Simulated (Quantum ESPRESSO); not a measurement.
# NiO2 (R-3m) in Quantum ESPRESSO: reference runs

How does NiO2 come out in PBE? The cell is run as given.

All numbers are computed with Quantum ESPRESSO 7.5; they aren't measurements. Logs are shortened: lines on timing, memory, paths and dates and some standing lists are left out, and cuts for length are marked.

### 1 Starting point

Symmetry: R-3m, No. 166, trigonal system. Conventional cell: a = 2.804 Å, b = 2.804 Å, c = 20.923 Å, α = 90.00°, β = 90.00°, γ = 120.00°. Around Ni (site symmetry -3m) lie 6 O at 1.88 Å. O (site symmetry 3m) is surrounded by 3 Ni at 1.88 Å.

The cell comes from a database or a generator and needn't be the stable form of this composition.

### 2 Single point, PBE, collinear spin, ferromagnetic start

pw.in reads:

```
&CONTROL
  calculation = 'scf'
  prefix = 'pwscf'
  outdir = './tmp'
  pseudo_dir = './pseudo'
  tprnfor = .true.
  tstress = .true.
  disk_io = 'nowf'
/
&SYSTEM
  ibrav = 0
  nat = 3
  ntyp = 2
  ecutwfc = 55
  ecutrho = 440
  nbnd = 25
  occupations = 'smearing'
  smearing = 'fd'
  degauss = 0.00367493
  nspin = 2
  starting_magnetization(1) = 0.0556
  starting_magnetization(2) = 0
/
&ELECTRONS
  conv_thr = 6d-10
  electron_maxstep = 120
  mixing_beta = 0.3
/
ATOMIC_SPECIES
Ni    58.6934 ni_pbe_v1.4.uspp.F.UPF
O     15.9990 O.pbe-n-kjpaw_psl.0.1.UPF
CELL_PARAMETERS angstrom
   1.4021288975    0.8095194964    6.9742947559
  -1.4021288975    0.8095194964    6.9742947559
   0.0000000000   -1.6190389928    6.9742947559
ATOMIC_POSITIONS crystal
Ni     0.0000000000    0.0000000000    0.0000000000
O      0.3787890000    0.3787890000    0.3787890000
O      0.6212110000    0.6212110000    0.6212110000
K_POINTS automatic
11 11 11 0 0 0
```

Potentials or basis: SSSP 1.3 efficiency PBE.

Command:

```bash
$ OMP_NUM_THREADS=2 pw.x -in pw.in > pw.out
```

pw.out:

```text
This program is part of the open-source Quantum ESPRESSO suite
     for quantum simulation of materials; please cite
         "P. Giannozzi et al., J. Phys.:Condens. Matter 21 395502 (2009);
         "P. Giannozzi et al., J. Phys.:Condens. Matter 29 465901 (2017);
         "P. Giannozzi et al., J. Chem. Phys. 152 154105 (2020);
     in publications or presentations arising from this work. More details at

     file O.pbe-n-kjpaw_psl.0.1.UPF: wavefunction(s)  2P renormalized
     Message from routine setup:
     using ibrav=0 with symmetry is DISCOURAGED, use correct ibrav instead

     G-vector sticks info
     --------------------
     sticks:   dense  smooth     PW     G-vecs:    dense   smooth      PW
     Sum        2461    1231    423                49965    17745    3523

     Using Slab Decomposition

     bravais-lattice index     =            0
     lattice parameter (alat)  =      13.5300  a.u.
     unit-cell volume          =     320.5261 (a.u.)^3
     number of atoms/cell      =            3
     number of atomic types    =            2
     number of electrons       =        30.00
     number of Kohn-Sham states=           25
     kinetic-energy cutoff     =      55.0000  Ry
     charge density cutoff     =     440.0000  Ry
     scf convergence threshold =      6.0E-10
     mixing beta               =       0.3000
     number of iterations used =            8  plain     mixing
     Exchange-correlation= SLA  PW   PBX  PBC
                           (   1   4   3   4   0   0   0)

     celldm(1)=  13.529974  celldm(2)=   0.000000  celldm(3)=   0.000000
     celldm(4)=   0.000000  celldm(5)=   0.000000  celldm(6)=   0.000000

     crystal axes: (cart. coord. in units of alat)
               a(1) = (   0.195835   0.113065   0.974097 )
               a(2) = (  -0.195835   0.113065   0.974097 )
               a(3) = (   0.000000  -0.226131   0.974097 )

     reciprocal axes: (cart. coord. in units 2 pi/alat)
               b(1) = (  2.553172  1.474075  0.342197 )
               b(2) = ( -2.553172  1.474075  0.342197 )
               b(3) = ( -0.000000 -2.948150  0.342197 )

     PseudoPot. # 1 for Ni read from file:
     ni_pbe_v1.4.uspp.F.UPF
     Pseudo is Ultrasoft + core correction, Zval = 18.0
     Generated by new atomic code, or converted to UPF format
     Using radial grid of  865 points,  6 beta functions with:
                l(1) =   0
                l(2) =   0
                l(3) =   1
                l(4) =   1
                l(5) =   2
                l(6) =   2
     Q(r) pseudized with 10 coefficients,  rinner =    0.980   0.980   0.980
                                                       0.980   0.980

     PseudoPot. # 2 for O  read from file:
     O.pbe-n-kjpaw_psl.0.1.UPF
     Pseudo is Projector augmented-wave + core cor, Zval =  6.0
     Generated using "atomic" code by A. Dal Corso  v.5.0.99 svn rev. 10869
     Shape of augmentation charge: BESSEL
     Using radial grid of 1095 points,  4 beta functions with:
                l(1) =   0
                l(2) =   0
                l(3) =   1
                l(4) =   1
     Q(r) pseudized with 0 coefficients

     atomic species   valence    mass     pseudopotential
     Ni               18.00    58.69340     Ni( 1.00)
     O                 6.00    15.99900     O ( 1.00)

     Starting magnetic structure
     atomic species   magnetization
     Ni              0.056
     O               0.000

     12 Sym. Ops., with inversion, found

   Cartesian axes

     site n.     atom                  positions (alat units)
         1        Ni     tau(   1) = (   0.0000000   0.0000000   0.0000000  )
         2        O      tau(   2) = (  -0.0000000  -0.0000000   1.1069317  )
         3        O      tau(   3) = (   0.0000000  -0.0000000   1.8153593  )

     number of k points=   146  Fermi-Dirac smearing, width (Ry)=  0.0037

     Number of k-points >= 100: set verbosity='high' to print them.

     Dense  grid:    49965 G-vectors     FFT dimensions: (  96,  96,  96)

     Smooth grid:    17745 G-vectors     FFT dimensions: (  64,  64,  64)

     Check: negative core charge=   -0.000006
     Generating pointlists ...
     new r_m :   0.1082 (alat units)  1.4637 (a.u.) for type    1
     new r_m :   0.1082 (alat units)  1.4637 (a.u.) for type    2

     Initial potential from superposition of free atoms

     starting charge      28.0000, renormalised to      30.0000
     Starting wfcs are   21 randomized atomic wfcs +    4 random wfcs

     Self-consistent Calculation

     iteration #  1     ecut=    55.00 Ry     beta= 0.30
     Davidson diagonalization with overlap
     ethr =  1.00E-02,  avg # of iterations =  6.1

     total energy              =    -410.71577942 Ry
     estimated scf accuracy    <      43.00217029 Ry

     total magnetization       =     0.56 Bohr mag/cell
     absolute magnetization    =     0.56 Bohr mag/cell

     iteration #  2     ecut=    55.00 Ry     beta= 0.30
     Davidson diagonalization with overlap
     ethr =  1.00E-02,  avg # of iterations =  3.0

     total energy              =    -425.91215614 Ry
     estimated scf accuracy    <      23.20223459 Ry

     total magnetization       =     0.02 Bohr mag/cell
     absolute magnetization    =     0.05 Bohr mag/cell

     iteration #  3     ecut=    55.00 Ry     beta= 0.30
     Davidson diagonalization with overlap
     ethr =  1.00E-02,  avg # of iterations =  2.0

     total energy              =    -425.77837474 Ry
     estimated scf accuracy    <       4.40168207 Ry

     total magnetization       =     0.02 Bohr mag/cell
     absolute magnetization    =     0.12 Bohr mag/cell

     iteration #  4     ecut=    55.00 Ry     beta= 0.30
     Davidson diagonalization with overlap
     ethr =  1.00E-02,  avg # of iterations =  2.0

     total energy              =    -426.69415172 Ry
     estimated scf accuracy    <       1.34076999 Ry

     total magnetization       =     0.00 Bohr mag/cell
     absolute magnetization    =     0.15 Bohr mag/cell

     iteration #  5     ecut=    55.00 Ry     beta= 0.30
     Davidson diagonalization with overlap
     ethr =  4.47E-03,  avg # of iterations =  1.0

     total energy              =    -426.67153888 Ry
     estimated scf accuracy    <       1.28953462 Ry

     total magnetization       =     0.00 Bohr mag/cell
     absolute magnetization    =     0.15 Bohr mag/cell

     iteration #  6     ecut=    55.00 Ry     beta= 0.30
     Davidson diagonalization with overlap
     ethr =  4.30E-03,  avg # of iterations =  1.0

     negative rho (up, down):  1.980E-03 1.689E-03

     total energy              =    -426.17653558 Ry
     estimated scf accuracy    <       1.15647716 Ry

     total magnetization       =     0.00 Bohr mag/cell
     absolute magnetization    =     0.16 Bohr mag/cell

     iteration #  7     ecut=    55.00 Ry     beta= 0.30
     Davidson diagonalization with overlap
     ethr =  3.85E-03,  avg # of iterations =  2.0

     total energy              =    -426.34983553 Ry
     estimated scf accuracy    <       2.31699272 Ry

     total magnetization       =    -0.02 Bohr mag/cell
     absolute magnetization    =     0.10 Bohr mag/cell

     iteration #  8     ecut=    55.00 Ry     beta= 0.30
     Davidson diagonalization with overlap
     ethr =  3.85E-03,  avg # of iterations =  1.0

     total energy              =    -426.49701002 Ry
     estimated scf accuracy    <       0.10668229 Ry

     total magnetization       =     0.00 Bohr mag/cell
     absolute magnetization    =     0.12 Bohr mag/cell

     iteration #  9     ecut=    55.00 Ry     beta= 0.30
     Davidson diagonalization with overlap
     ethr =  3.56E-04,  avg # of iterations =  1.7

     total energy              =    -426.50884821 Ry
     estimated scf accuracy    <       0.10866748 Ry

     total magnetization       =     0.00 Bohr mag/cell
     absolute magnetization    =     0.12 Bohr mag/cell

     iteration # 10     ecut=    55.00 Ry     beta= 0.30
     Davidson diagonalization with overlap
     ethr =  3.56E-04,  avg # of iterations =  1.3

     negative rho (up, down):  2.751E-08 4.296E-08

     total energy              =    -426.48603694 Ry
     estimated scf accuracy    <       0.25292102 Ry

     total magnetization       =     0.00 Bohr mag/cell
     absolute magnetization    =     0.11 Bohr mag/cell

     iteration # 11     ecut=    55.00 Ry     beta= 0.30
     Davidson diagonalization with overlap
     ethr =  3.56E-04,  avg # of iterations =  2.2

     total energy              =    -426.47707471 Ry
     estimated scf accuracy    <       0.15977806 Ry
[... 76 lines left out ...]
     negative rho (up, down):  1.904E-08 1.952E-08

     total energy              =    -426.48034456 Ry
     estimated scf accuracy    <       0.00000853 Ry

     total magnetization       =     0.00 Bohr mag/cell
     absolute magnetization    =     0.00 Bohr mag/cell

     iteration # 19     ecut=    55.00 Ry     beta= 0.30
     Davidson diagonalization with overlap
     ethr =  2.84E-08,  avg # of iterations =  1.1

     negative rho (up, down):  1.789E-08 1.809E-08

     total energy              =    -426.48034431 Ry
     estimated scf accuracy    <       0.00000243 Ry

     total magnetization       =     0.00 Bohr mag/cell
     absolute magnetization    =     0.00 Bohr mag/cell

     iteration # 20     ecut=    55.00 Ry     beta= 0.30
     Davidson diagonalization with overlap
     ethr =  8.11E-09,  avg # of iterations =  2.0

     negative rho (up, down):  1.511E-08 1.519E-08

     total energy              =    -426.48034429 Ry
     estimated scf accuracy    <       0.00000065 Ry

     total magnetization       =     0.00 Bohr mag/cell
     absolute magnetization    =     0.00 Bohr mag/cell

     iteration # 21     ecut=    55.00 Ry     beta= 0.30
     Davidson diagonalization with overlap
     ethr =  2.17E-09,  avg # of iterations =  2.1

     negative rho (up, down):  1.583E-08 1.575E-08

     total energy              =    -426.48034446 Ry
     estimated scf accuracy    <       0.00000027 Ry

     total magnetization       =     0.00 Bohr mag/cell
     absolute magnetization    =     0.00 Bohr mag/cell

     iteration # 22     ecut=    55.00 Ry     beta= 0.30
     Davidson diagonalization with overlap
     ethr =  9.05E-10,  avg # of iterations =  2.1

     negative rho (up, down):  1.562E-08 1.556E-08

     total energy              =    -426.48034452 Ry
     estimated scf accuracy    <          2.7E-09 Ry

     total magnetization       =    -0.00 Bohr mag/cell
     absolute magnetization    =     0.00 Bohr mag/cell

     iteration # 23     ecut=    55.00 Ry     beta= 0.30
     Davidson diagonalization with overlap
     ethr =  9.00E-12,  avg # of iterations =  2.0

     negative rho (up, down):  1.503E-08 1.498E-08

     total energy              =    -426.48034452 Ry
     estimated scf accuracy    <          9.5E-10 Ry

     total magnetization       =    -0.00 Bohr mag/cell
     absolute magnetization    =     0.00 Bohr mag/cell

     iteration # 24     ecut=    55.00 Ry     beta= 0.30
     Davidson diagonalization with overlap
     ethr =  3.18E-12,  avg # of iterations =  2.0

     negative rho (up, down):  1.491E-08 1.491E-08

     Magnetic moment per site  (integrated on atomic sphere of radius R)
     atom   1 (R=0.108)  charge= 15.0826  magn=  0.0000
     atom   2 (R=0.108)  charge=  5.1013  magn= -0.0000
     atom   3 (R=0.108)  charge=  5.1013  magn= -0.0000

     End of self-consistent calculation

     Number of k-points >= 100: set verbosity='high' to print the bands.

     the Fermi energy is     2.4934 ev

!    total energy              =    -426.48034453 Ry
     estimated scf accuracy    <          2.7E-10 Ry
     smearing contrib. (-TS)   =      -0.00000003 Ry
     internal energy E=F+TS    =    -426.48034450 Ry

     The total energy is F=E-TS. E is the sum of the following terms:
     one-electron contribution =    -640.53017402 Ry
     hartree contribution      =     327.44300192 Ry
     xc contribution           =     -50.10786090 Ry
     ewald contribution        =     -44.22179111 Ry
     one-center paw contrib.   =     -19.06352039 Ry

     total magnetization       =    -0.00 Bohr mag/cell
     absolute magnetization    =     0.00 Bohr mag/cell

     convergence has been achieved in  24 iterations

     negative rho (up, down):  1.491E-08 1.491E-08

     Forces acting on atoms (cartesian axes, Ry/au):

     atom    1 type  1   force =    -0.00000000    0.00000000    0.00000000
     atom    2 type  2   force =    -0.00000000    0.00000000    0.00002547
     atom    3 type  2   force =    -0.00000000    0.00000000   -0.00002547

     Total force =     0.000036     Total SCF correction =     0.000020
     SCF correction compared to forces is large: reduce conv_thr to get better values

     Computing stress (Cartesian axis) and pressure

     negative rho (up, down):  1.491E-08 1.491E-08
          total   stress  (Ry/bohr**3)                   (kbar)     P=        9.56
   0.00010501  -0.00000000   0.00000000           15.45       -0.00        0.00
  -0.00000000   0.00010501   0.00000000           -0.00       15.45        0.00
   0.00000000   0.00000000  -0.00001514            0.00        0.00       -2.23

=------------------------------------------------------------------------------=
   JOB DONE.
=------------------------------------------------------------------------------=
```

It took 21 min on 2 threads of Intel Xeon Platinum 8488C (Sapphire Rapids), shared host; peak memory 0.57 GiB.

What came out:

```
Free energy                                           : -5802.5607 eV
Pressure                                              : 1.0 GPa
Band gap on the k mesh                                : 1.33 eV, indirect (least direct gap 1.59 eV)
Net moment                                            : 0.00 μB per cell
Absolute moment                                       : 0.00 μB per cell
Valence electrons inside the program's atomic spheres : Ni 15.08; O 5.10
```

Stress tensor (GPa, compression positive):
```
 1.54  0.00  0.00
 0.00  1.54  0.00
 0.00  0.00 -0.22
```

Levels at points of the mesh, in eV from the valence-band top:
Spin up:
```tsv
k point	band 11	band 12	band 13	band 14	band 15	band 16	band 17	band 18	band 19	band 20
(0.00, 0.00, 0.00)	-1.92	-1.16	-0.86	-0.86	-0.10	2.45	2.45	6.86	10.44	10.50
```
Spin down:
```
           k point  band 12  band 13  band 14  band 15  band 16  band 17  band 18  band 19
(0.00, 0.00, 0.00)    -1.16    -0.86    -0.86    -0.10     2.45     2.45     6.86    10.44
```

Caveat: an odd mesh through Γ misses points on the zone boundary, where band edges often lie.
